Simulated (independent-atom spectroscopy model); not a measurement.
# Photoelectron survey of MgBi₂O₆

Material: MgBi₂O₆, density 7.729 g/cm³ (from a DFT-relaxed cell). Peak areas are calculated for a homogeneous solid (computed cross sections, dipole angular factors, TPP-2M paths, tabulated binding energies of the elements, no chemical shifts). The TPP-2M gap parameter is set to 0, which shortens the paths if the solid is an insulator. At this photon energy non-dipole terms are ignored and TPP-2M is extrapolated. Listed are full shells bound by more than 14 eV, with kinetic energy above 150 eV and area above 1 % of the strongest (a doublet is listed only if both partners pass the cuts on binding and kinetic energy, and then whole if its stronger partner passes 1 %); Auger lines and the 2s levels of N, O and F are left out, and shallow levels are bands in real solids.

Conditions: photon energy 5414.7 eV, 54.7° between source and analyser.

Peaks as binding energy (eV) (assignment, relative intensity): 23.8 (Bi 5d5/2, 3.9), 26.9 (Bi 5d3/2, 3.0), 92.6 (Bi 5p3/2, 5.6), 119.0 (Bi 5p1/2, 3.0), 157.0 (Bi 4f7/2, 6.4), 159.3 (Bi 5s, 2.7), 162.3 (Bi 4f5/2, 5.2), 440.1 (Bi 4d5/2, 28.7), 464.0 (Bi 4d3/2, 21.3), 532.0 (O 1s, 7.8), 678.8 (Bi 4p3/2, 26.1), 805.2 (Bi 4p1/2, 13.1), 939.0 (Bi 4s, 10.2), 1303.0 (Mg 1s, 5.7), 2580.0 (Bi 3d5/2, 100.0), 2688.0 (Bi 3d3/2, 71.9), 3177.0 (Bi 3p3/2, 57.8), 3696.0 (Bi 3p1/2, 21.9), 3999.0 (Bi 3s, 12.8).

Q: How do the shares of the listed intensity compare with the atomic fractions?

A: Bi: 96.7 % of the intensity, 22.2 % of the atoms; O: 1.9 % of the intensity, 66.7 % of the atoms; Mg: 1.4 % of the intensity, 11.1 % of the atoms. Subshell cross sections and mean free paths differ from peak to peak.
